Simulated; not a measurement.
LaGe3Ir:

```xyz
5
Lattice="-2.2236 2.2236 5.0518 2.2236 -2.2236 5.0518 2.2236 2.2236 -5.0518" Properties=species:S:1:pos:R:3 pbc="T T T"
Ir    0.0000    0.0000    2.4124
La    0.0000    0.0000    5.8452
Ge    0.0000    0.0000    0.0049
Ge    0.0000    2.2236    3.4618
Ge    2.2236    0.0000    3.4618
```

The cell is a database's computed one.

Base run:

| Item | Value |
| --- | --- |
| Program | unnamed code |
| Functional | PBEsol |
| Potentials or basis | built-in PAW |
| Cutoff | 420 eV (not typed: the program's choice for these potentials) |
| k mesh | 8 × 8 × 8 |
| Occupations | fermi-dirac, width 0.05 eV |
| Spin | no spin polarisation |
| Hubbard terms | Ir d U = 8 eV, La f U = 8 eV |

Its results: band gap on the k mesh none (metal or under the smearing width); pressure -1.3 GPa; largest force 0.253 eV/Å.

**Question.** The run is repeated on the same cell with these changes: hubbard terms from Ir d U = 8 eV, La f U = 8 eV to none; hubbard projectors from ortho-atomic (the default) to none. What comes out?

**Answer.** Band gap on the k mesh none (metal or under the smearing width); pressure -2.4 GPa; largest force 0.042 eV/Å.

Caveats: spin-orbit coupling is left out, which moves the levels of the heavy elements; the PAW data sets come from PBE, with cores solved anew for the run's functional, which leaves a small shift of forces and pressure; the magnetic or orbital state may not be the lowest (some runs); U without spin polarisation on a metal has little footing (some runs); the U is typed as a test and isn't derived for this compound (some runs).

Wall-clock times with 5 atoms in the input: PBEsol+U band structure, 73 s; PBEsol band structure, 80 s. They ran on one thread of Intel Xeon at 2.3 GHz. Launch command: `dft run input.yaml --threads 1 --pin off --max-ram 3584MiB --backend cpu --events-out ev --progress --plain --runs-dir out`. Each time covers all that its run computed. The hosts were shared with other jobs. The program was a development build.
